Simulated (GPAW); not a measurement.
Write an ASE script for GPAW 26.7.0 that does the following.

| Property | Result |
| --- | --- |
| Task | relaxation of cell and atoms |
| Functional | PBEsol |
| Dispersion | D3(BJ) |
| Potentials or basis | PAW data sets generated in the run's folder for this functional |
| Cutoff | 800 eV |
| Basis | pw |
| k mesh | 7 × 7 × 5 |
| Occupations | fermi-dirac, width 0.05 eV |
| Spin | no spin polarisation |
| Maxiter | 150 |
| Optimizer | BFGS |
| Fmax | 0.02 eV/Å |
| Max steps | 60 |
| Convergence | density=1e-05 forces=0.0001 |

The system is CdO2.

```
Cd O
1.0
     3.47623    0.00000    0.00000
    -1.73811    3.01050    0.00000
     0.00000    0.00000    4.14808
Cd O
1 2
Direct
  0.00000 0.00000 0.00000
  0.33333 0.66667 0.24422
  0.66667 0.33333 0.75578
```

The cell comes from a database or a generator and needn't be the stable form of this composition.

One way to write it, as run:

run.py

```python
from ase import Atoms
from ase.calculators.mixing import SumCalculator
from ase.filters import FrechetCellFilter
from ase.io import write
from ase.optimize import BFGS
from dftd3.ase import DFTD3
from gpaw import GPAW, PW, setup_paths

setup_paths.insert(0, '.')

atoms = Atoms(['Cd', 'O', 'O'],
              cell=[[3.4762295762, 0.0, 0.0],
                    [-1.7381147881, 3.0105031223, 0.0],
                    [0.0, 0.0, 4.148076]],
              scaled_positions=[[0.0, 0.0, 0.0],
                                [0.3333333333, 0.6666666667, 0.244219],
                                [0.6666666667, 0.3333333333, 0.755781]],
              pbc=True)

calc = GPAW(mode=PW(800),
            xc='PBEsol',
            kpts={'size': (7, 7, 5), 'gamma': True},
            occupations={'name': 'fermi-dirac', 'width': 0.05},
            nbands=22,
            convergence={'density': 1e-05, 'forces': 0.0001},
            maxiter=150,
            txt='gpaw.txt')
atoms.calc = SumCalculator([calc, DFTD3(method='pbesol', damping='d3bj')])
opt = BFGS(FrechetCellFilter(atoms), trajectory='relax.traj', logfile='-')
done = opt.run(fmax=0.02, steps=60)
calc.write('gs.gpw')
write('result.traj', atoms)
print('Converged:', done)
print('Cell:', atoms.cell.cellpar().round(4))
print('Volume:', round(atoms.get_volume(), 4))
print(atoms.get_scaled_positions().round(5))
```

Potentials or basis: PAW data sets generated in the run's folder for this functional, pw.

Command:

```sh
$ gpaw-setup -f PBEsol Cd O
$ OMP_NUM_THREADS=1 python run.py
```

It gave:

```json
{
  "Relaxed volume": "11.34 Å³/atom",
  "Relaxed cell": "a = 3.334 Å, b = 3.334 Å, c = 3.533 Å, α = 90.00°, β = 90.00°, γ = 120.00°",
  "Space group after relaxing (to 0.05 Å)": "P-3m1 (No. 164)",
  "Energy gained by relaxing": "149.2 meV/atom",
  "Ionic steps": "14",
  "Pressure after relaxing": "0.0 GPa",
  "Band gap on the k mesh": "none (metal or under the smearing width)",
  "Dispersion energy per atom": "-0.178 eV"
}
```

Caveat: the real-space grid changes only in steps as the cell moves; the volume moved by over 15 % at a fixed basis, so the end points are rough; pairwise dispersion overbinds metals, which lowers pressure and volume.

It took 6.2 min on 1 thread of Arm Neoverse V1, with other jobs on the host, peak memory 0.32 GiB.
